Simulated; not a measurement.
## Calculated gradients around a point defect for TiO2 with Nb replacing Ti

Defect: Nb replacing Ti, cell charge +1, 36 atoms; a supercell of TiO2 (rutile type, P4_2/mnm) built from a COD entry, with the ions relaxed around the defect (PBE).

Space group Pmmm (No. 47); a = 6.4969, b = 6.4969, c = 8.8770 Å.

```csv
site,Wyckoff,site symmetry,x,y,z
Nb,1a,mmm,0.0000,0.0000,0.0000
Ti2,2q,mm2,0.0000,0.0000,0.3384
Ti4,1f,mmm,0.5000,0.5000,0.0000
Ti5,2t,mm2,0.5000,0.5000,0.3334
Ti7,2s,mm2,0.5000,0.0000,0.1709
Ti8,1d,mmm,0.5000,0.0000,0.5000
Ti10,2r,mm2,0.0000,0.5000,0.1676
Ti11,1g,mmm,0.0000,0.5000,0.5000
O13,2i,2mm,0.3046,0.0000,0.0000
O14,4w,.m.,0.3035,0.0000,0.3332
O16,2k,2mm,0.8053,0.5000,0.0000
O17,4x,.m.,0.8048,0.5000,0.3337
O19,4v,m..,0.5000,0.3032,0.1665
O20,2p,m2m,0.5000,0.3035,0.5000
O22,4u,m..,0.0000,0.8035,0.1691
O23,2n,m2m,0.0000,0.8051,0.5000
```

One atom of each set is listed.

The numbers come from a DFT calculation (PBE, plane waves and PAW (field gradients read without the response of the frozen cores, which leaves them typically 4 to 6 % off), scalar-relativistic, 420 eV cutoff, Γ-centred 4×4×3 k-points, Fermi–Dirac smearing 0.01 eV, cell charge +1).

Conventions: |V_zz| ≥ |V_yy| ≥ |V_xx|, η = (V_xx − V_yy)/V_zz, C_Q = eQV_zz/h.

Moments used: Q(93Nb) = -320.0 mb; Q(17O) = -25.58 mb; Q(47Ti) = 302.0 mb.

(1) List the sites by distance from the defect with their parameters.

Answers

(1) The run is not spin-polarised.

```json
{"site": "Nb", "atoms alike": "1", "distance (Å)": "0.00", "to the next image (Å)": "6.50", "V_zz (10²¹ V/m²)": "5.22", "η": "0.70", "C_Q (MHz)": "-40.4"}
{"site": "O22", "atoms alike": "4", "distance (Å)": "1.97", "to the next image (Å)": "5.43", "V_zz (10²¹ V/m²)": "2.85", "η": "0.68", "C_Q (MHz)": "-1.76"}
{"site": "O13", "atoms alike": "2", "distance (Å)": "1.98", "to the next image (Å)": "4.52", "V_zz (10²¹ V/m²)": "-2.29", "η": "0.50", "C_Q (MHz)": "1.42"}
{"site": "Ti2", "atoms alike": "2", "distance (Å)": "3.00", "to the next image (Å)": "5.87", "V_zz (10²¹ V/m²)": "-1.71", "η": "0.34", "C_Q (MHz)": "-12.5"}
{"site": "O16", "atoms alike": "2", "distance (Å)": "3.49", "to the next image (Å)": "3.49", "V_zz (10²¹ V/m²)": "2.25", "η": "0.82", "C_Q (MHz)": "-1.39"}
{"site": "O14", "atoms alike": "4", "distance (Å)": "3.55", "to the next image (Å)": "5.41", "V_zz (10²¹ V/m²)": "-2.69", "η": "0.96", "C_Q (MHz)": "1.67"}
{"site": "Ti8", "atoms alike": "1", "distance (Å)": "5.50", "to the next image (Å)": "5.50", "V_zz (10²¹ V/m²)": "-1.53", "η": "0.56", "C_Q (MHz)": "-11.2"}
{"site": "O20", "atoms alike": "2", "distance (Å)": "5.84", "to the next image (Å)": "5.84", "V_zz (10²¹ V/m²)": "2.42", "η": "0.99", "C_Q (MHz)": "-1.50"}
```

The nearest sites are listed, then the nearest (where missing) and the farthest of each element: 8 of 16 sites, with |V_zz| up to 2.86 on the others.

In the pure host the sites of O and Ti aren't cubic and carry a gradient already, which isn't given here, so their values aren't the defect's effect alone.

The impurity has 6 O at 1.97–1.98 Å.

The defect repeats with the cell of 36 atoms, so it feels its images. O16, Ti8 and O20 lie about as near to a second image as to the first, so V_zz and η there (zeros too) aren't those beside a lone defect. The relaxation keeps the site symmetry mmm of the start, so the impurity can't leave its site; a start off the site could end lower. A uniform background compensates the cell's charge. Without spin–orbit coupling (the program notes it for Nb) the gradients can shift by some per cent, and by up to a factor of two, as the program warns. The cell keeps the host's lattice, and with the defect in it the PBE pressure is 9 GPa (in a charged cell this depends on the convention for the mean potential). Where η is near 1 the sign of V_zz means little.

Time and hardware: the run behind this (36 atoms in its input) took 64 s (wall time) on 4 threads of Intel Xeon 6975P-C (Granite Rapids), with a peak memory of 2.2 GiB. The command was `dft run input.yaml --threads 4 --pin off --max-ram 8192MiB --backend cpu --events-out ev --progress --plain --runs-dir out`. The machine was shared, so the time is rough. The program was a development build.
